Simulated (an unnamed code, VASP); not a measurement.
# MgSe in VASP and in the unnamed code

```
Se Mg
1.0
     0.00000    3.00800    3.00800
     3.00800    0.00000    3.00800
     3.00800    3.00800    0.00000
Se Mg
1 1
Direct
  0.75000 0.75000 0.75000
  0.00000 0.00000 0.00000
```

Change from the starting cell: volume scaled by 1.04.

Alike in both runs: task single point; functional PBE; k mesh 8 × 8 × 8; occupations fermi-dirac, width 0.05 eV; no spin polarisation.

|  | VASP | unnamed code |
| --- | --- | --- |
| version | VASP 6.6.1 | unnamed code |
| potentials or method | VASP PAW PBE potentials, release 64 (Se, Mg) | unnamed-code PAW |
| plane-wave cutoff (eV) | 520 | 420 |
| valence electrons in the cell | 8 | 26 |

```tsv
	VASP	unnamed code	unnamed code less VASP
gap on the k mesh at the Fermi level (eV)	2.49	2.50	+0.008
least direct gap on the mesh (eV)	2.49	2.50	+0.008
pressure (GPa)	-0.5	-0.5	+0.05
```

The two sets of potentials don't hold the same shells in valence.

Time and hardware:

- unnamed code: 1.4 s of wall time on 2 threads of an Arm Neoverse V2, started by `dft run input.yaml --threads 2 --pin off --max-ram 5120MiB --backend cpu --events-out ev --progress --plain --runs-dir out`.

Each run was timed once on a host shared with other jobs, which can slow it. A time includes anything else that the run computed. The unnamed code was a development build.
